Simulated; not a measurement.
Crystal: ThAs.

```
Th As
1.0
     0.00000    2.98600    2.98600
     2.98600    0.00000    2.98600
     2.98600    2.98600    0.00000
Th As
1 1
Direct
  0.00000 0.00000 0.00000
  0.50000 0.50000 0.50000
```

Base run:

| Property | Result |
| --- | --- |
| Program | unnamed code |
| Functional | PBEsol |
| Potentials or basis | built-in PAW |
| Cutoff | 420 eV |
| Density cutoff | 1680 eV |
| k mesh | 8 × 8 × 8 |
| Occupations | fermi-dirac, width 0.05 eV |
| Spin | no spin polarisation |
| Hubbard terms | Th f U = 2 eV |

Its results: band gap on the k mesh none (metal or under the smearing width); pressure -0.4 GPa.

Problem. The run is repeated on the same cell with these changes: hubbard terms from Th f U = 2 eV to Th f U = 3 eV. What comes out?

Solution. Band gap on the k mesh none (metal or under the smearing width); pressure 0.1 GPa.

Caveats: the magnetic or orbital state may not be the lowest; spin-orbit coupling is left out, which moves the levels of the heavy elements; U without spin polarisation on a metal has little footing; the PAW data sets come from PBE, with cores solved anew for the run's functional, which leaves a small shift of forces and pressure; the U is typed as a test and isn't derived for this compound; the density of states is complete only up to the lowest level of the last band computed.

Not every run made on this cell is shown here.

Of two timed runs behind this (inputs of 2 atoms), the shorter took 4.5 s of wall time and the longer 4.6 s, on 2 threads of AMD EPYC 7R43 (Zen 3). Launch command: `dft run input.yaml --threads 2 --pin off --max-ram 5632MiB --backend cpu --events-out ev --progress --plain --runs-dir out`. The hosts were shared, and the program was a development build.
